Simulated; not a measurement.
**CaGa: how the energy converges with the cutoff**

CaGa, Cmcm, a = 4.250 Å, b = 11.333 Å, c = 4.328 Å. The structure is a Materials Project entry; whether it is the stable form wasn't checked. The program: PBE, PAW, cutoff varied, Γ-centred 10×10×10 mesh on 4 atoms, Gaussian smearing 0.10 eV; no spin polarisation. Single points at one geometry, the cutoff alone changed; ΔE is the energy at zero smearing over the run at 600 eV (runs within 0.3 meV/atom of it are left out). The runs up to 350 eV lie under the cutoff recommended for these PAW datasets.

| cutoff (eV) | ΔE (meV/atom) |
| --- | --- |
| 200 | 4773.94 |
| 250 | 719.78 |
| 300 | 66.35 |
| 350 | 3.86 |
| 420 | ? |

Problem. Assume ΔE falls exponentially with the cutoff, fit y = ln ΔE against x, the cutoff in eV, to the other rows, and predict the missing value.

Solution. y = 8.471, 6.579, 4.195, 1.351. Means x = 275.0, y = 5.1490; Σ(Δx)² = 12500, ΣΔxΔy = -593.6; the slope is their ratio. y = 18.21 − 0.04749 x, a factor of ten per 48 eV. At 420 eV this gives ΔE = 0.18 meV/atom. The run gave 0.81, a ratio of 0.22. Between neighbouring rows the decay runs from a factor of ten per 40 eV to one per 103 eV, so one exponential is only a rough guide. The fast fall gives way to a slow tail, so a fit to low cutoffs promises convergence too early.

Time and hardware: 7 of the runs behind this (PBE single point; inputs of 4 atoms) took 11 to 36 s of wall time each (median 20 s), on 2 threads (processor not recorded). The program was a development build.
